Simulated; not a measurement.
Theory: DFT PBE, scalar-relativistic, plane waves, PAW. All cells share a 420 eV cutoff and Γ-centred k meshes spaced at most about 0.3 Å⁻¹ (about 0.25 or finer for metals, 2π included). No spin polarisation.

Temperature and zero-point effects are left out.

Compare these two cells of InGa2N3, each relaxed at this level.

A.

```yaml
crystal:
  lattice:
    - [3.41992, 0.00000, 0.00000]
    - [0.00000, 7.54462, 0.00000]
    - [0.00000, 0.00000, 8.70409]
  atoms:
    - { symbol: In, position: [0.00000, 0.00000, 0.50000] }
    - { symbol: Ga, position: [0.50000, 0.32585, 0.50000] }
    - { symbol: Ga, position: [0.50000, 0.67415, 0.50000] }
    - { symbol: N, position: [0.84036, 0.50000, 0.00000] }
    - { symbol: N, position: [0.15964, 0.50000, 0.00000] }
    - { symbol: N, position: [0.00000, 0.50000, 0.50000] }
```

B.

```yaml
crystal:
  lattice:
    - [-1.57735, 1.57735, 6.62372]
    - [1.57735, -1.57735, 6.62372]
    - [1.57735, 1.57735, -6.62372]
  atoms:
    - { symbol: In, position: [0.00000, 0.00000, 0.00000] }
    - { symbol: Ga, position: [0.67232, 0.67232, 0.00000] }
    - { symbol: Ga, position: [0.32768, 0.32768, 0.00000] }
    - { symbol: N, position: [0.82595, 0.82595, 0.00000] }
    - { symbol: N, position: [0.50000, 0.50000, 0.00000] }
    - { symbol: N, position: [0.17405, 0.17405, 0.00000] }
```

Question: Which form is favoured at zero pressure, and by what margin per atom?

Answer: B is lower, by 280 meV/atom. A has space group Pmmm (No. 47), 37.4 Å³/atom and no gap on its mesh; B has In and Ga ordered on rock salt sites, space group I4/mmm (No. 139), 11.0 Å³/atom and a gap of 0.19 eV. Counting N atoms around Ga and In (those within 1.25 times the shortest such distance or 1.15 times the sum of covalent radii; a plus sign parts nearer from farther groups; the shortest distance is added where it is long for a bond), A has In 2 from 3.8 Å, Ga 2 and B has In 6, Ga 1+5. A holds N–N pairs as short as in free N₂ molecules (shortest 1.09 Å); in B the shortest N–N distance is 3.00 Å. Even the lower one lies +0.21 eV/atom against the reference forms of the elements (uncorrected), so neither is stable at this level. Both come from invented guesses. The lowest form computed isn't among them: it has In and Ga ordered on wurtzite sites, space group Cmc2_1 (No. 36), 13.0 Å³/atom, is reached from a Materials Project cell and lies 0.45 eV/atom below the best shown.

No dispersion correction is applied, so the spacing and binding between layers, chains or molecules are poorly described (Pmmm), and this can change margins and order among such cells. Kohn–Sham gaps at this level usually fall short of measured ones. Cells relaxed within their symmetry can be saddle points. Some structure types and database cells were kept out of the candidates from the start, so a known form may be missing.
